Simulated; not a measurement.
# ZrS2: a point defect seen from the nuclei (Si on a Zr site), part 2 of 3

Aim: the field gradients at and around a point defect: Si on a Zr site in ZrS2, cell charge 0. The cell is a supercell built from a computed entry of the Materials Project. Planned: a single point, then a relaxation, then r2SCAN.

DFT, PBE, plane-wave PAW, default files, scalar-relativistic, as far as a step names no other. The steps go on from the part before.

## Step 3: Ions relaxed

input.yaml: that of step 2 with these lines changed.

```diff
@@ -74 +74,8 @@
     contact_densities: true
+  write_density: true
+  write_potential: true
+  elf: true
+  volumetric_format: npy
+relax:
+  f_tol: 0.03
+  max_steps: 40
```

Run with:

```
dft run input.yaml --threads 4 --pin off --max-ram 8192MiB --backend cpu --events-out ev --progress --plain --runs-dir out
```

What it wrote:

```text
Warning: output.stress: scf.convergence.dr2_threshold = 1e-7 eV (the SCF's general default) is looser than the 5.4e-9 eV advised for a printed stress (1e-10 eV for each atom of the cell: 54). What an SCF threshold leaves in a stress goes as its square root, and in the free energy as the threshold itself, and one threshold admits the most on a small cell: of the crystals measured, under no hybrid functional and no lock of the moments, on runs that ended without the residual-converged pass, on stresses that held no estimate of that error, the worst erred by over 100 MPa in a component at 1e-7 eV an atom and by under 5 at 1e-10. Every solve of this run answers to scf.convergence.dr2_threshold, and the tensor of one is reported: a single SCF on the reported geometry and on this run's grids (its basis.xc_grid and basis.ecutrho_ratio typed), with scf.convergence.dr2_threshold at 5.4e-9 eV or tighter, prints it and tightens no other solve. Else set scf.convergence.dr2_threshold to 5.4e-9 eV or tighter. The threshold is an SCF's pass mark: one that does not reach it within its budget of iterations ends unconverged, or closes short of it on a stop that the run arms, and scf.convergence.dr2_threshold's page says what that costs each kind of run
Warning: RAYON_NUM_THREADS=4 ignored (pool sized by the plan → 4); use --threads N
Zr: output.efg is read without spin–orbit coupling, which moves field gradients at and beside such atoms by some per cent and up to a factor of two; PAW files take it under magnetization.noncollinear and magnetization.spin_orbit
Engine: dft, aarch64-unknown-linux-gnu
Pseudopotentials: kind: paw
Pseudopotential: Si, paw, valence charge 4, recommended cutoff 420 eV (normal), Si.paw
Pseudopotential: Zr, paw, valence charge 12, recommended cutoff 420 eV (normal), Zr.paw
Pseudopotential: S, paw, valence charge 6, recommended cutoff 420 eV (normal), S.paw
Functional definition: PBE
  parameter kappa = 0.804
  parameter beta = 0.06672455060314922
  exchange = pbe_x(kappa = kappa, mu = beta*pi^2/3)
  correlation = pbe_c(beta = beta)
Crystal: 54 atoms, lattice volume = 1283.204 Å³
Basis set: ecut = 420 eV, 25067 PW (Γ), exchange–correlation on 150×150×162 points (8 copies of the dense FFT grid, shifted against one another)
Bands: 266, of which v1, the nominal top of the filled ones, is band 212 counted from 1 (211 counted from 0)
Symmetry: 12 space group operations
Space group: P-3m1 (ITA 164), of the structure as read, at distance tolerance 1.1e-4 Å
k-points: 4 of 8
Non-local potential: Si, projectors of the file, l = 0: 2, l = 1: 2, l = 2: 2
Non-local potential: Zr, projectors of the file, l = 0: 3, l = 1: 2, l = 2: 2, l = 3: 2
Non-local potential: S, projectors of the file, l = 0: 2, l = 1: 2, l = 2: 2
PAW form: soft (Blöchl's): semilocal exchange-correlation on the pseudo side does not see the compensation charge
PAW one-centre angular grid: Si, 110 points (default); XC on 64 Gauss nodes
PAW one-centre angular grid: Zr, 590 points (default); XC on 64 Gauss nodes
PAW one-centre angular grid: S, 110 points (default); XC on 64 Gauss nodes
Initial density: superposition of atomic densities (neutral atoms: chi_scale 0, normalization atom), corrected by the library's trained network
Initial wavefunctions: pseudopotential atomic-orbital guess
Functional: x = pbe(κ = 0.804, μ = 0.2195149727645171), c = pbe(β = 0.06672455060314922)
SCF iter   1: F=—  HF=-104314.452182 eV  |F-HF|=—  |Δ(HF+E_count)|=         —  Δρ=1.85e-3  dr2=1.13e-1  ethr=1.77e-3  ⟨swp⟩=6.0  Hψ=3973  notcnv=0  defer=137
preconditioner: auto → Resta (q_TF=auto, 2.268 Å⁻¹)  ε∞=7.0  [insulator: Δε(μ)=0.292 eV  Ē_g=7.206 eV  σ=0.010 eV  W_gap=1.00  n_scr=236 (ndim 8)  ℏωp=17.6 eV  f_vac=0.026  D(μ)=0.00/eV (n_scr^D=0)  ε∞_Penn≈7.0]
SCF iter   2: F=—  HF=-104314.425728 eV  |F-HF|=—  |Δ(HF+E_count)|=   2.65e-2  Δρ=1.01e-3  dr2=3.22e-2  ethr=2.67e-5  ⟨swp⟩=2.0  Hψ=2102  notcnv=0  defer=175
SCF iter   3: F=—  HF=-104314.421554 eV  |F-HF|=—  |Δ(HF+E_count)|=   4.17e-3  Δρ=2.62e-4  dr2=4.48e-3  ethr=7.60e-6  ⟨swp⟩=3.0  Hψ=1502  notcnv=0  defer=178
SCF iter   4: F=—  HF=-104314.422189 eV  |F-HF|=—  |Δ(HF+E_count)|=   6.35e-4  Δρ=1.38e-4  dr2=9.45e-4  ethr=1.06e-6  ⟨swp⟩=2.0  Hψ=1373  notcnv=0  defer=178
SCF iter   5: F=—  HF=-104314.421951 eV  |F-HF|=—  |Δ(HF+E_count)|=   2.39e-4  Δρ=6.73e-5  dr2=2.21e-4  ethr=2.23e-7  ⟨swp⟩=2.0  Hψ=1355  notcnv=0  defer=178
SCF iter   6: F=-104314.421914 eV  HF=-104314.421917 eV  |F-HF|=2.67e-6  |Δ(HF+E_count)|=   3.40e-5  Δρ=2.20e-5  dr2=1.45e-5  ethr=5.31e-9  ⟨swp⟩=8.0  Hψ=7789  notcnv=0
SCF 1 converged in 6 iterations: F = -104314.421914 eV  dr2 = 1.45e-5
relax step   1: F+E_penalty+E_count = -104314.42191423 eV  Δ(F+E_penalty+E_count) = +0.000e0 eV  max|allowed force component| = 1.067e0 eV/Å  Δτ_max = 0.0000 Å  (6 SCF iters, dr2 threshold 2.25e-5 eV, accepted)
[... 11 lines left out ...]
relax step   2: F+E_penalty+E_count = -104315.26925472 eV  Δ(F+E_penalty+E_count) = -8.473e-1 eV  max|allowed force component| = 1.909e-1 eV/Å  Δτ_max = 0.1963 Å  (6 SCF iters, dr2 threshold 7.12e-5 eV, accepted)
[... 9 lines left out ...]
relax step   3: F+E_penalty+E_count = -104315.19579259 eV  Δ(F+E_penalty+E_count) = +7.346e-2 eV  max|allowed force component| = 4.139e-1 eV/Å  Δτ_max = 0.0715 Å  (7 SCF iters, dr2 threshold 2.28e-6 eV, rejected (line search))
[... 10 lines left out ...]
relax step   4: F+E_penalty+E_count = -104315.29336749 eV  Δ(F+E_penalty+E_count) = -2.411e-2 eV  max|allowed force component| = 5.886e-2 eV/Å  Δτ_max = 0.0287 Å  (8 SCF iters, accepted)
[... 8 lines left out ...]
relax step   5: F+E_penalty+E_count = -104315.29439993 eV  Δ(F+E_penalty+E_count) = -1.032e-3 eV  max|allowed force component| = 1.984e-2 eV/Å  Δτ_max = 0.0042 Å  (6 SCF iters, accepted)
NSCF: frozen V_eff on 4 k-points
the band table was solved once a step of the walk had ended and its energy, with any forces and stress, was formed, with the checks that follow a solve (4450 applications of the Hamiltonian). They found nothing against the state; the energy, forces and stress were not computed again (output.eigenvalues in the input reference)
SCF converged after 6 iterations
Free energy (F): -104315.294400 eV
Harris-Foulkes:  -104315.294400 eV  (|F-HF|=5.53e-10)
Internal energy: -104315.294400 eV  (E = F + TS)
E sigma→0 (E₀):  -104315.294400 eV
Fermi energy:    6.511877 eV
--- Per-component energies (eV) ---
[... 14 lines left out ...]
--- Forces (eV/Å), atoms counted from 1 ---
  atom   1  Si     0.00000000     0.00000000     0.00000000
  atom   2  Zr     0.00000000     0.00000000     0.00000000
  atom   3  Zr     0.00497674    -0.00861997     0.00000000
  atom   4  Zr     0.00110559    -0.00191494     0.00000000
  atom   5  Zr    -0.00497674     0.00861997    -0.00000000
  atom   6  Zr    -0.00110559     0.00191494    -0.00000000
[... 48 lines left out ...]
  max |Σ_I F_I| component: 1.30e-17 eV/Å
--- Stress (GPa, compression-positive) ---
       -0.508975       0.000000       0.000000
        0.000000      -0.508975       0.000000
        0.000000       0.000000       0.878171
  P = ⅓ Tr σ = -0.0466 GPa (-0.466 kbar)
--- PAW observables at the nuclei: V_zz in 10²¹ V/m², potentials from the cell's mean, atoms counted from 1 ---
  atom   1  Si V_zz =    -1.027389   η = 0.0000   by run symmetry: allowed
            electrostatic potential = -1355.979316 V   contact ρ = 12807.573129 e/Å³
  atom   2  Zr V_zz =    -0.440964   η = 0.0000   by run symmetry: allowed   C_q = +1.8766 MHz
            electrostatic potential = -5919.423580 V   contact ρ = 490522.384496 e/Å³
  atom   3  Zr V_zz =    +2.629299   η = 0.2542   by run symmetry: allowed   C_q = -11.1894 MHz
            electrostatic potential = -5919.340421 V   contact ρ = 490522.741519 e/Å³
  atom   4  Zr V_zz =    -0.453591   η = 0.2115   by run symmetry: allowed   C_q = +1.9303 MHz
            electrostatic potential = -5919.419099 V   contact ρ = 490522.452358 e/Å³
  atom   5  Zr V_zz =    +2.629299   η = 0.2542   by run symmetry: allowed   C_q = -11.1894 MHz
            electrostatic potential = -5919.340421 V   contact ρ = 490522.741519 e/Å³
  atom   6  Zr V_zz =    -0.453591   η = 0.2115   by run symmetry: allowed   C_q = +1.9303 MHz
            electrostatic potential = -5919.419099 V   contact ρ = 490522.452358 e/Å³
  atom   7  Zr V_zz =    +2.629299   η = 0.2542   by run symmetry: allowed   C_q = -11.1894 MHz
            electrostatic potential = -5919.340421 V   contact ρ = 490522.741518 e/Å³
  atom   8  Zr V_zz =    -0.453591   η = 0.2115   by run symmetry: allowed   C_q = +1.9303 MHz
            electrostatic potential = -5919.419099 V   contact ρ = 490522.452361 e/Å³
  atom   9  Zr V_zz =    +2.629299   η = 0.2542   by run symmetry: allowed   C_q = -11.1894 MHz
            electrostatic potential = -5919.340421 V   contact ρ = 490522.741519 e/Å³
  atom  10  Zr V_zz =    -0.453591   η = 0.2115   by run symmetry: allowed   C_q = +1.9303 MHz
            electrostatic potential = -5919.419099 V   contact ρ = 490522.452358 e/Å³
  atom  11  Zr V_zz =    -0.543152   η = 0.0000   by run symmetry: allowed   C_q = +2.3115 MHz
            electrostatic potential = -5919.363511 V   contact ρ = 490522.597112 e/Å³
  atom  12  Zr V_zz =    -0.464808   η = 0.0000   by run symmetry: allowed   C_q = +1.9781 MHz
            electrostatic potential = -5919.413286 V   contact ρ = 490522.468615 e/Å³
  atom  13  Zr V_zz =    +2.629299   η = 0.2542   by run symmetry: allowed   C_q = -11.1894 MHz
            electrostatic potential = -5919.340421 V   contact ρ = 490522.741518 e/Å³
  atom  14  Zr V_zz =    -0.453591   η = 0.2115   by run symmetry: allowed   C_q = +1.9303 MHz
            electrostatic potential = -5919.419099 V   contact ρ = 490522.452361 e/Å³
  atom  15  Zr V_zz =    -0.543152   η = 0.0000   by run symmetry: allowed   C_q = +2.3115 MHz
            electrostatic potential = -5919.363511 V   contact ρ = 490522.597112 e/Å³
  atom  16  Zr V_zz =    -0.464808   η = 0.0000   by run symmetry: allowed   C_q = +1.9781 MHz
            electrostatic potential = -5919.413286 V   contact ρ = 490522.468615 e/Å³
  atom  17  Zr V_zz =    +2.629299   η = 0.2542   by run symmetry: allowed   C_q = -11.1894 MHz
            electrostatic potential = -5919.340421 V   contact ρ = 490522.741519 e/Å³
  atom  18  Zr V_zz =    -0.453591   η = 0.2115   by run symmetry: allowed   C_q = +1.9303 MHz
            electrostatic potential = -5919.419099 V   contact ρ = 490522.452358 e/Å³
  atom  19  S  V_zz =    -0.144727   η = 0.2610   by run symmetry: allowed   C_q = +0.2429 MHz
            electrostatic potential = -1633.460933 V   contact ρ = 19768.104614 e/Å³
  atom  20  S  V_zz =    +7.613055   η = 0.0528   by run symmetry: allowed   C_q = -12.7754 MHz
            electrostatic potential = -1633.417880 V   contact ρ = 19768.713780 e/Å³
  atom  21  S  V_zz =    -0.176676   η = 0.1683   by run symmetry: allowed   C_q = +0.2965 MHz
            electrostatic potential = -1633.455971 V   contact ρ = 19768.022992 e/Å³
  atom  22  S  V_zz =    -0.366717   η = 0.3889   by run symmetry: allowed   C_q = +0.6154 MHz
            electrostatic potential = -1633.408672 V   contact ρ = 19768.084480 e/Å³
  atom  23  S  V_zz =    -0.176676   η = 0.1683   by run symmetry: allowed   C_q = +0.2965 MHz
            electrostatic potential = -1633.455971 V   contact ρ = 19768.022992 e/Å³
  atom  24  S  V_zz =    -0.366717   η = 0.3889   by run symmetry: allowed   C_q = +0.6154 MHz
            electrostatic potential = -1633.408672 V   contact ρ = 19768.084480 e/Å³
  atom  25  S  V_zz =    -0.136109   η = 0.1224   by run symmetry: allowed   C_q = +0.2284 MHz
            electrostatic potential = -1633.456979 V   contact ρ = 19768.042902 e/Å³
  atom  26  S  V_zz =    +0.642595   η = 0.4990   by run symmetry: allowed   C_q = -1.0783 MHz
            electrostatic potential = -1633.378979 V   contact ρ = 19768.037318 e/Å³
  atom  27  S  V_zz =    -0.136109   η = 0.1224   by run symmetry: allowed   C_q = +0.2284 MHz
            electrostatic potential = -1633.456979 V   contact ρ = 19768.042902 e/Å³
  atom  28  S  V_zz =    +0.642595   η = 0.4990   by run symmetry: allowed   C_q = -1.0783 MHz
            electrostatic potential = -1633.378979 V   contact ρ = 19768.037318 e/Å³
  atom  29  S  V_zz =    -0.176676   η = 0.1683   by run symmetry: allowed   C_q = +0.2965 MHz
            electrostatic potential = -1633.455971 V   contact ρ = 19768.022992 e/Å³
  atom  30  S  V_zz =    -0.366717   η = 0.3889   by run symmetry: allowed   C_q = +0.6154 MHz
            electrostatic potential = -1633.408672 V   contact ρ = 19768.084480 e/Å³
  atom  31  S  V_zz =    -0.144727   η = 0.2610   by run symmetry: allowed   C_q = +0.2429 MHz
            electrostatic potential = -1633.460933 V   contact ρ = 19768.104614 e/Å³
  atom  32  S  V_zz =    +7.613055   η = 0.0528   by run symmetry: allowed   C_q = -12.7754 MHz
            electrostatic potential = -1633.417880 V   contact ρ = 19768.713780 e/Å³
  atom  33  S  V_zz =    -0.136109   η = 0.1224   by run symmetry: allowed   C_q = +0.2284 MHz
            electrostatic potential = -1633.456979 V   contact ρ = 19768.042902 e/Å³
  atom  34  S  V_zz =    +0.642595   η = 0.4990   by run symmetry: allowed   C_q = -1.0783 MHz
            electrostatic potential = -1633.378979 V   contact ρ = 19768.037318 e/Å³
  atom  35  S  V_zz =    -0.144727   η = 0.2610   by run symmetry: allowed   C_q = +0.2429 MHz
            electrostatic potential = -1633.460933 V   contact ρ = 19768.104614 e/Å³
  atom  36  S  V_zz =    +7.613055   η = 0.0528   by run symmetry: allowed   C_q = -12.7754 MHz
            electrostatic potential = -1633.417880 V   contact ρ = 19768.713780 e/Å³
  atom  37  S  V_zz =    +7.613055   η = 0.0528   by run symmetry: allowed   C_q = -12.7754 MHz
            electrostatic potential = -1633.417880 V   contact ρ = 19768.713780 e/Å³
  atom  38  S  V_zz =    -0.144727   η = 0.2610   by run symmetry: allowed   C_q = +0.2429 MHz
            electrostatic potential = -1633.460933 V   contact ρ = 19768.104614 e/Å³
  atom  39  S  V_zz =    +0.642595   η = 0.4990   by run symmetry: allowed   C_q = -1.0783 MHz
            electrostatic potential = -1633.378979 V   contact ρ = 19768.037318 e/Å³
  atom  40  S  V_zz =    -0.136109   η = 0.1224   by run symmetry: allowed   C_q = +0.2284 MHz
            electrostatic potential = -1633.456979 V   contact ρ = 19768.042902 e/Å³
  atom  41  S  V_zz =    +7.613055   η = 0.0528   by run symmetry: allowed   C_q = -12.7754 MHz
            electrostatic potential = -1633.417880 V   contact ρ = 19768.713780 e/Å³
  atom  42  S  V_zz =    -0.144727   η = 0.2610   by run symmetry: allowed   C_q = +0.2429 MHz
            electrostatic potential = -1633.460933 V   contact ρ = 19768.104614 e/Å³
  atom  43  S  V_zz =    -0.366717   η = 0.3889   by run symmetry: allowed   C_q = +0.6154 MHz
            electrostatic potential = -1633.408672 V   contact ρ = 19768.084480 e/Å³
  atom  44  S  V_zz =    -0.176676   η = 0.1683   by run symmetry: allowed   C_q = +0.2965 MHz
            electrostatic potential = -1633.455971 V   contact ρ = 19768.022992 e/Å³
  atom  45  S  V_zz =    +0.642595   η = 0.4990   by run symmetry: allowed   C_q = -1.0783 MHz
            electrostatic potential = -1633.378979 V   contact ρ = 19768.037318 e/Å³
  atom  46  S  V_zz =    -0.136109   η = 0.1224   by run symmetry: allowed   C_q = +0.2284 MHz
            electrostatic potential = -1633.456979 V   contact ρ = 19768.042902 e/Å³
  atom  47  S  V_zz =    +0.642595   η = 0.4990   by run symmetry: allowed   C_q = -1.0783 MHz
            electrostatic potential = -1633.378979 V   contact ρ = 19768.037318 e/Å³
  atom  48  S  V_zz =    -0.136109   η = 0.1224   by run symmetry: allowed   C_q = +0.2284 MHz
            electrostatic potential = -1633.456979 V   contact ρ = 19768.042902 e/Å³
  atom  49  S  V_zz =    -0.366717   η = 0.3889   by run symmetry: allowed   C_q = +0.6154 MHz
            electrostatic potential = -1633.408672 V   contact ρ = 19768.084480 e/Å³
  atom  50  S  V_zz =    -0.176676   η = 0.1683   by run symmetry: allowed   C_q = +0.2965 MHz
            electrostatic potential = -1633.455971 V   contact ρ = 19768.022992 e/Å³
  atom  51  S  V_zz =    -0.366717   η = 0.3889   by run symmetry: allowed   C_q = +0.6154 MHz
            electrostatic potential = -1633.408672 V   contact ρ = 19768.084480 e/Å³
  atom  52  S  V_zz =    -0.176676   η = 0.1683   by run symmetry: allowed   C_q = +0.2965 MHz
            electrostatic potential = -1633.455971 V   contact ρ = 19768.022992 e/Å³
  atom  53  S  V_zz =    +7.613055   η = 0.0528   by run symmetry: allowed   C_q = -12.7754 MHz
            electrostatic potential = -1633.417880 V   contact ρ = 19768.713780 e/Å³
  atom  54  S  V_zz =    -0.144727   η = 0.2610   by run symmetry: allowed   C_q = +0.2429 MHz
            electrostatic potential = -1633.460933 V   contact ρ = 19768.104614 e/Å³
--- Band table (eV) ---
[... 4 lines left out ...]
--- Relaxed structure (5 steps of the walk, 4 accepted, 0 SCFs on fresh bases) ---
  F+E_penalty+E_count = -104315.29439993 eV   max|allowed force component| = 1.984e-2 eV/Å
  atoms:
[... 54 lines left out ...]
--- Löwdin populations: 54 sites ---
  site symbol       q [e]
[... 54 lines left out ...]
  spilling = 0.005884 (of n_electrons = 424.000000)
```

Wall time 2.8 min (4 threads of Arm Neoverse V2, shared host); peak memory 6.8 GiB.

The steps of the relaxation:

```csv
step,energy change (eV),largest force component (eV/Å)
1,0.0000,1.067
2,-0.8473,0.191
3 (rejected),-0.7739,0.414
4,-0.8715,0.059
5,-0.8725,0.020
```

Largest displacement: 0.211 Å (atom 36 and its like, S); mean 0.031 Å.

At the end: gap on the mesh 0.51 eV, largest force 0.020 eV/Å, pressure 0.0 GPa.

Beside the values of step 2 (V_zz in 10²¹ V/m²):

```csv
site,atoms,"V_zz, PBE","V_zz, PBE relaxed","η, PBE","η, PBE relaxed"
Si,1,-1.05,-1.03,0.00,0.00
S20,"20, 32, 36, …",10.68,7.61,0.06,0.05
Zr3,"3, 5, 7, …",-0.37,2.63,0.87,0.25
S22,"22, 24, 30, …",-0.18,-0.37,0.06,0.39
S19,"19, 31, 35, …",-0.15,-0.14,0.06,0.26
S26,"26, 28, 34, …",-0.27,0.64,0.26,0.50
Zr2,2,-0.39,-0.44,0.00,0.00
S21,"21, 23, 29, …",-0.17,-0.18,0.09,0.17
Zr11,"11, 15",-0.38,-0.54,0.00,0.00
Zr4,"4, 6, 8, …",-0.41,-0.45,0.17,0.21
S25,"25, 27, 33, …",-0.14,-0.14,0.20,0.12
Zr12,"12, 16",-0.40,-0.46,0.00,0.00
```

Like atoms gathered into sites: 11 of 12, those nearest the defect, the farthest of each element and the two largest gradients.

```
site              atoms  distance from the defect (Å)  V_zz (10²¹ V/m²)     η     C_Q (MHz)
  Si                  1                          0.00             -1.03  0.00             –
 S20  20, 32, 36, 37, …                          2.36              7.61  0.05   -12.8 (³³S)
 Zr3      3, 5, 7, 9, …                          3.68              2.63  0.25  -11.2 (⁹¹Zr)
 S22  22, 24, 30, 43, …                          4.51             -0.37  0.39   0.615 (³³S)
 S19  19, 31, 35, 38, …                          5.07             -0.14  0.26   0.243 (³³S)
 S26  26, 28, 34, 39, …                          5.82              0.64  0.50   -1.08 (³³S)
 Zr2                  2                          6.04             -0.44  0.00   1.88 (⁹¹Zr)
 S21  21, 23, 29, 44, …                          6.27             -0.18  0.17   0.296 (³³S)
Zr11             11, 15                          6.39             -0.54  0.00   2.31 (⁹¹Zr)
 S25  25, 27, 33, 40, …                          7.28             -0.14  0.12   0.228 (³³S)
Zr12             12, 16                          8.79             -0.46  0.00   1.98 (⁹¹Zr)
```

Direction of the V_zz axis (Cartesian unit vector):

```csv
site,atom,x,y,z
Si,1,0.00,0.00,1.00
Zr2,2,0.00,0.00,1.00
Zr3,3,0.57,0.33,0.76
Zr4,4,0.06,0.04,1.00
Zr11,11,0.00,0.00,1.00
Zr12,12,0.00,0.00,1.00
S19,19,0.09,0.05,1.00
S20,20,0.81,0.47,-0.36
S21,21,0.00,0.07,1.00
S22,22,0.00,0.99,-0.11
```

The sizes of the gradients above 0.15 moved by 16 % in the median, over a factor of two at the site that moves most (small gradients counted from 0.15; Zr3, -0.37 to 2.63), with a change of sign at Zr3, S26.

Density in a lattice plane of the grid's cell (edges 11.07 and 11.07 Å, at 0.000 of the third edge), which holds Si and Zr.

Values in e/Å³, 12 rows by 12 columns:
```
0.31 0.21 0.19 0.81 0.85 0.17 0.16 0.78 0.90 0.19 0.21 0.31
0.16 0.19 0.14 0.17 0.14 0.16 0.14 0.17 0.14 0.19 0.16 0.21
0.82 0.81 0.17 0.18 0.79 0.79 0.18 0.17 0.81 0.82 0.19 0.19
2.86 0.85 0.14 0.79 3.04 0.86 0.14 0.85 3.04 0.81 0.14 0.90
0.82 0.17 0.16 0.79 0.86 0.16 0.16 0.76 0.85 0.17 0.17 0.78
0.14 0.16 0.14 0.18 0.14 0.16 0.14 0.16 0.14 0.18 0.14 0.16
0.82 0.78 0.17 0.17 0.85 0.76 0.16 0.16 0.86 0.79 0.16 0.17
2.86 0.90 0.14 0.81 3.04 0.85 0.14 0.86 3.04 0.79 0.14 0.85
0.82 0.19 0.19 0.82 0.81 0.17 0.18 0.79 0.79 0.18 0.17 0.81
0.16 0.21 0.16 0.19 0.14 0.17 0.14 0.16 0.14 0.17 0.14 0.19
0.31 0.31 0.21 0.19 0.90 0.78 0.16 0.17 0.85 0.81 0.19 0.21
0.05 0.31 0.16 0.82 2.86 0.82 0.14 0.82 2.86 0.82 0.16 0.31
```
Columns run along the first of these edges and rows up along the second, over one cell in 12 and 12 even steps from the bottom left corner. Atoms in the plane (fractional): Si at (1.00, 1.00), Zr at (0.00, 0.33), Zr at (0.00, 0.67), Zr at (0.33, 1.00), Zr at (0.33, 0.33), Zr at (0.33, 0.67), Zr at (0.67, 1.00), Zr at (0.67, 0.33), Zr at (0.67, 0.67).

ELF in the same plane.

Values, 12 rows by 12 columns:
```
0.43 0.38 0.33 0.47 0.43 0.29 0.29 0.43 0.46 0.34 0.37 0.45
0.15 0.33 0.22 0.33 0.20 0.28 0.20 0.32 0.21 0.34 0.16 0.37
0.46 0.47 0.33 0.33 0.46 0.45 0.33 0.33 0.47 0.46 0.34 0.34
0.03 0.43 0.20 0.46 0.07 0.46 0.20 0.45 0.07 0.47 0.21 0.46
0.45 0.29 0.28 0.45 0.46 0.28 0.29 0.43 0.45 0.33 0.32 0.43
0.20 0.29 0.20 0.33 0.20 0.29 0.20 0.29 0.20 0.33 0.20 0.29
0.45 0.43 0.32 0.33 0.45 0.43 0.29 0.28 0.46 0.45 0.28 0.29
0.03 0.46 0.21 0.47 0.07 0.45 0.20 0.46 0.07 0.46 0.20 0.43
0.46 0.34 0.34 0.46 0.47 0.33 0.33 0.45 0.46 0.33 0.33 0.47
0.15 0.37 0.16 0.34 0.21 0.32 0.20 0.28 0.20 0.33 0.22 0.33
0.43 0.45 0.37 0.34 0.46 0.43 0.29 0.29 0.43 0.47 0.33 0.38
0.56 0.43 0.15 0.46 0.03 0.45 0.20 0.45 0.03 0.46 0.15 0.43
```
Columns run along the first of these edges and rows up along the second, over one cell in 12 and 12 even steps from the bottom left corner. Atoms in the plane (fractional): Si at (1.00, 1.00), Zr at (0.00, 0.33), Zr at (0.00, 0.67), Zr at (0.33, 1.00), Zr at (0.33, 0.33), Zr at (0.33, 0.67), Zr at (0.67, 1.00), Zr at (0.67, 0.33), Zr at (0.67, 0.67).

Both are smooth fields of the valence electrons: close to the nuclei they are not physical.

Outside the cores ELF peaks at 0.93 beside S, off the lines to its neighbours, 0.9 Å from S; 0.87 on the S–Si line, 0.8 Å from S.

[end of part 2 of 3]
